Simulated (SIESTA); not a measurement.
Crystal: HfS.

```
Hf S
1.0
     3.38520    0.00000    0.00000
    -1.69260    2.93167    0.00000
     0.00000    0.00000    3.42924
Hf S
1 1
Direct
  0.00000 0.00000 0.00000
  0.66667 0.33333 0.50000
```

The cell comes from a database or a generator and needn't be the stable form of this composition.

* Program: SIESTA 5.4.2
* Task: single point
* Functional: PBE
* Potentials or basis: PseudoDojo 0.4 standard (PBE files)
* Basis: DZP (energy shift 0.002 Ry)
* Grid cutoff: 800 Ry
* Energy shift: 0.002 Ry
* k mesh: 9 × 9 × 8
* Occupations: fermi-dirac, width 0.05 eV
* Spin: no spin polarisation

On this cell: pressure 3.7 GPa; largest force under 0.003 eV/Å; band gap on the k mesh none (metal or under the smearing width).

The same run follows on a disturbed copy (atoms moved at random, drawn with an rms of 0.05 Å):

```
CELL_PARAMETERS angstrom
3.38520 0.00000 0.00000
-1.69260 2.93167 0.00000
0.00000 0.00000 3.42924
ATOMIC_POSITIONS crystal
Hf 0.99464 0.00236 0.00600
S 0.66483 0.33717 0.51392
```

Q: What changes?

A: The energy (extrapolated to zero smearing) moves by +2.1 meV/atom; pressure 3.8 GPa; largest force 0.284 eV/Å; band gap on the k mesh none (metal or under the smearing width).

Forces in eV/Å, atoms in the order of the input:
```
Hf   0.100  0.045  0.262
S   -0.099 -0.045 -0.262
```

Stress tensor (GPa, compression positive):
```
 3.22 -0.25  0.05
-0.25  3.46  0.02
 0.05  0.02  4.68
```

Caveats: semicore shells carry a single zeta, which can move pressures by several GPa and volumes by a few percent; the basis of atomic orbitals isn't converged, which shifts pressures, moduli and gaps.

Cost: two timed runs behind this (PBE single point; inputs of 2 atoms) needed 65 s of wall time each, on one thread of Arm Neoverse V1. Launch command of the longer: `siesta < HfS.fdf > HfS.out 2>&1`. The hosts were shared with other jobs, which can slow a run.
